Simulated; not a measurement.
# GeAs: response to strain, part 2 of 2

Aim: deform GeAs (z strained by -1 % at fixed volume) and compute stress, forces and field gradients with LAPW, PAW and all-electron datasets made for the crystal.

DFT PBE; a database cell (COD). «Crystal datasets» are all-electron PAW datasets made for this crystal. The steps go on from the part before.

## 5. All-electron PAW on datasets made for the crystal

input.yaml reads:

```yaml
crystal:
  lattice:
    - [-1.8668577419, 1.8668577419, 2.88684]
    - [1.8668577419, -1.8668577419, 2.88684]
    - [1.8668577419, 1.8668577419, -2.88684]
  atoms:
    - { symbol: Ge, position: [0.0, 0.0, 0.0] }
    - { symbol: As, position: [0.414, 0.414, 0.0] }
kpoints:
  mp_grid: { grid: [14, 14, 14] }
scf:
  occupations: { method: fermi_dirac, width: 0.05 }
hamiltonian:
  xc: pbe
  pseudopotentials: { kind: all_electron, datasets: crystal }
output:
  forces: true
  stress: true
  eigenvalues: true
  efg: { contact_densities: true }
```

Command:

```
$ dft run input.yaml --threads 1 --pin off --max-ram 2048MiB --backend cpu --events-out ev --progress --plain --runs-dir out
```

The log of the run:

```text
hamiltonian.pseudopotentials.datasets: crystal makes datasets for this crystal and solves the spheres of its atoms anew in each pass: cutoff 180.0 eV, the density's 900.0 eV; for an error of 0.50 meV an atom under PBE, 1.0 meV for the cell; an energy difference from a run of another recipe may be off by several times the error for the cell, under r2SCAN by more, where some 0.1 meV an atom stays at smaller errors; Ge in spheres of 1.207 Å, 4 of its electrons in bands, 10 on its site; As in spheres of 1.180 Å, 5 of its electrons in bands, 10 on its site; only band paths and densities of states list, in semicore columns, the levels of the semicore shells that are solved separately: 3d of Ge, 3d of As
Engine: dft
Pseudopotentials: kind: all_electron
Pseudopotential: Ge, paw, valence charge 14, recommended cutoff 180 eV (normal), Koelling and Harmon's equation, gaussian nucleus
Pseudopotential: As, paw, valence charge 15, recommended cutoff 180 eV (normal), Koelling and Harmon's equation, gaussian nucleus
Functional definition: PBE
  parameter kappa = 0.804
  parameter beta = 0.06672455060314922
  exchange = pbe_x(kappa = kappa, mu = beta*pi^2/3)
  correlation = pbe_c(beta = beta)
Crystal: 2 atoms, lattice volume = 40.244 Å³
Basis set: ecut = 180 eV, 199 PW (Γ), exchange–correlation on 40×40×40 points (8 copies of the dense FFT grid, shifted against one another)
Bands: 9, of which v1, the nominal top of the filled ones, is band 5 counted from 1 (4 counted from 0)
Symmetry: 8 space group operations
Space group: I4mm (ITA 107), of the structure as read, at distance tolerance 3.4e-5 Å
k-points: 244 of 2744 (time reversal used)
Non-local potential: Ge, projectors of the file, l = 0: 1, l = 1: 1
Non-local potential: As, projectors of the file, l = 0: 1, l = 1: 1
PAW form: soft (Blöchl's): semilocal exchange-correlation on the pseudo side does not see the compensation charge
PAW one-centre angular grid: Ge, 110 points (default); XC on its mesh's 1867 points in the sphere
PAW one-centre angular grid: As, 110 points (default); XC on its mesh's 1859 points in the sphere
Initial density: superposition of atomic densities (neutral atoms: chi_scale 0, normalization atom)
Initial wavefunctions: pseudopotential atomic-orbital guess
Functional: x = pbe(κ = 0.804, μ = 0.2195149727645171), c = pbe(β = 0.06672455060314922)
iter 1 solved again at ethr=2.47e-3 eV; its pass at ethr=1.00e-1 eV (dr2=2.22e-1 eV) is discarded
SCF iter   1: F=—  HF=-118640.080642 eV  |F-HF|=—  |Δ(HF+E_count)|=         —  Δρ=2.40e-2  dr2=2.02e-1  ethr=2.47e-3  ⟨swp⟩=4.0  Hψ=15728  notcnv=0
preconditioner: auto → none  [metal: Δε(μ)=0.014 eV  Ē_g=10.718 eV  σ=0.050 eV  W_gap=0.07  n_scr=8 (ndim 8)  ℏωp=17.6 eV  f_vac=0.000  D(μ)=0.57/eV (n_scr^D=0)  sad-step TF]
SCF iter   2: F=—  HF=-118640.069130 eV  |F-HF|=—  |Δ(HF+E_count)|=   1.15e-2  Δρ=1.46e-2  dr2=7.19e-2  ethr=2.24e-3  ⟨swp⟩=2.1  Hψ=4413  notcnv=0  defer=6
iter 3 solved again at ethr=9.90e-6 eV; its pass at ethr=7.99e-4 eV (dr2=8.91e-4 eV) is discarded
SCF iter   3: F=—  HF=-118640.065319 eV  |F-HF|=—  |Δ(HF+E_count)|=   3.81e-3  Δρ=1.69e-3  dr2=8.72e-4  ethr=9.90e-6  ⟨swp⟩=2.2  Hψ=11384  notcnv=0  defer=6
SCF iter   4: F=—  HF=-118640.065376 eV  |F-HF|=—  |Δ(HF+E_count)|=   5.64e-5  Δρ=5.11e-4  dr2=7.75e-5  ethr=9.69e-6  ⟨swp⟩=2.0  Hψ=3342  notcnv=0  defer=2
SCF iter   5: F=—  HF=-118640.065401 eV  |F-HF|=—  |Δ(HF+E_count)|=   2.57e-5  Δρ=2.32e-4  dr2=4.21e-5  ethr=8.61e-7  ⟨swp⟩=3.0  Hψ=3962  notcnv=0  defer=2
SCF iter   6: F=—  HF=-118640.065386 eV  |F-HF|=—  |Δ(HF+E_count)|=   1.50e-5  Δρ=2.61e-5  dr2=3.79e-7  ethr=4.68e-7  ⟨swp⟩=2.6  Hψ=3537  notcnv=0  defer=2
SCF iter   7: F=—  HF=-118640.065388 eV  |F-HF|=—  |Δ(HF+E_count)|=   1.55e-6  Δρ=1.41e-5  dr2=4.65e-8  ethr=4.21e-9  ⟨swp⟩=3.0  Hψ=4365  notcnv=0  defer=2
SCF iter   8: F=-118640.065388 eV  HF=-118640.065388 eV  |F-HF|=7.57e-10  |Δ(HF+E_count)|=   1.38e-8  Δρ=3.46e-6  dr2=3.41e-9  ethr=5.17e-10  ⟨swp⟩=2.7  Hψ=3593  notcnv=0  defer=2
SCF 1 converged in 8 iterations: F = -118640.065389 eV  dr2 = 3.41e-9
  Residual-converged pass: ⟨swp⟩=3.0  Hψ=4157  notcnv=0  max |occ|·‖R‖ = 5.2e-6 eV (tolerance 5.3e-6 eV)  dr2=3.73e-9  dr2_onsite=6.03e-9  max |Δocc| = 1.7e-9
SCF converged after 8 iterations
Free energy (F): -118640.065389 eV
Harris-Foulkes:  -118640.065389 eV  (|F-HF|=7.57e-10)
Internal energy: -118640.060669 eV  (E = F + TS)
E sigma→0 (E₀):  -118640.063029 eV
Entropy (-TS):   -0.004720 eV (-2.360 meV/atom)
Past the cutoff: the bands carry plane waves up to 1.75 times it, of which those up to 1.5 times it add -0.000129 eV an atom, each by itself; the spheres take 0.000096 eV an atom off the energy for waves past 1.75 times it
By the cutoff:   a pressure is off by up to 0.005 GPa (1.2 times the spheres' own share and the shells' term, over an atom's volume, and 0.004 GPa: a bound that held against runs at twice the plane waves)
Past the cutoffs: a stress includes 0.0030 GPa for waves and charges beyond them, in addition to the slope of what the spheres take
In the spheres:  the bands' charges fall short by 6.8e-7 e at most (sound up to 1e-3), those of shells solved beside the bands by 4.3e-7 e (sound up to 5e-4)
Fermi energy:    11.709939 eV
--- Per-component energies (eV) ---
  The terms above E_closure are by the made datasets' own strengths, without shells solved beside the bands.
--- Forces (eV/Å), atoms counted from 1 ---
  atom   1  Ge    -0.00000000    -0.00000000    -0.89566580
  atom   2  As     0.00000000    -0.00000000     0.89567494
  max |Σ_I F_I| component: 9.13e-6 eV/Å
--- Stress (GPa, compression-positive) ---
        0.051115       0.000000      -0.000000
        0.000000       0.051115      -0.000000
       -0.000000      -0.000000      11.009975
  P = ⅓ Tr σ = 3.7041 GPa (37.041 kbar)
  It holds what live shells' own plane waves past their cutoff add
--- PAW observables at the nuclei: V_zz in 10²¹ V/m², potentials from the cell's mean, atoms counted from 1 ---
  atom   1  Ge V_zz =    -7.367143   η = 0.0000   by run symmetry: allowed
            electrostatic potential = -4323.243846 V   contact ρ = 210342.462518 e/Å³
  atom   2  As V_zz =    -7.175645   η = 0.0000   by run symmetry: allowed
            electrostatic potential = -4516.336527 V   contact ρ = 235580.885258 e/Å³
--- Band table (eV; the first three rows and the last of 244) ---
  k-point 0: bands = ["-2.2865", "9.2211", "10.7458", "10.8672", "10.8672", "16.0012", "16.0012"]
  k-point 1: bands = ["-2.1901", "8.4545", "10.5118", "10.6362", "11.8385", "15.6718", "15.8182"]
  k-point 2: bands = ["-1.9033", "7.3896", "9.9564", "10.0833", "13.3383", "14.5299", "15.3668"]
  k-point 243: bands = ["0.4519", "3.4469", "8.1807", "8.6483", "8.6483", "14.9311", "20.1051"]
```

Run time: 21 s. Hardware: 1 thread of AMD EPYC 7R43 (Zen 3), shared host; peak memory 0.58 GiB.

In short: pressure 3.70 GPa; no gap; largest force 0.896 eV/Å; Vzz Ge1 -7.37 (η = 0.00), As2 -7.18 (η = 0.00) (10²¹ V/m²).

## 6. Stress and forces compared

Stress (GPa, compression positive):

| method | xx | yy | zz | yz | xz | xy |
| --- | --- | --- | --- | --- | --- | --- |
| LAPW | 0.05 | 0.05 | 11.01 | 0.00 | 0.00 | 0.00 |
| PAW | 0.03 | 0.03 | 11.01 | 0.00 | 0.00 | 0.00 |
| crystal datasets | 0.05 | 0.05 | 11.01 | 0.00 | 0.00 | 0.00 |

Forces (eV/Å):

| atom | LAPW x | LAPW y | LAPW z | PAW x | PAW y | PAW z | crystal datasets x | crystal datasets y | crystal datasets z |
| --- | --- | --- | --- | --- | --- | --- | --- | --- | --- |
| Ge1 | 0.000 | 0.000 | -0.895 | 0.000 | 0.000 | -0.897 | 0.000 | 0.000 | -0.896 |
| As2 | 0.000 | 0.000 | 0.895 | 0.000 | 0.000 | 0.897 | 0.000 | 0.000 | 0.896 |

```
          method  pressure (GPa)  largest force (eV/Å)  Vzz Ge1 (10²¹ V/m²)  Vzz As2 (10²¹ V/m²)  SCF cycles, by the record's count     time
            LAPW            3.71                 0.895                    –                    –                                  9  2.4 min
             PAW            3.69                 0.897                -7.38                -7.18                                  6     14 s
crystal datasets            3.70                 0.896                -7.37                -7.18                                  8     21 s
```

## 7. What came out

What follows sums up all 2 parts.

| quantity | value |
| --- | --- |
| pressure | LAPW 3.71, PAW 3.69, crystal datasets 3.70 GPa |
| largest shear or deviatoric stress (LAPW) | 7.30 GPa |

In words: The largest part of the stress beyond the pressure is 7.30 GPa in size, in the zz component; the atoms are carried along and not relaxed. No run of the undeformed cell stands beside it, so pressure and stress hold what the given cell had before the change, as far as its symmetry allows. PAW: stress within 0.02 GPa of LAPW, forces within 2 meV/Å. Crystal datasets: stress within 0.01 GPa of LAPW, forces within 1 meV/Å.
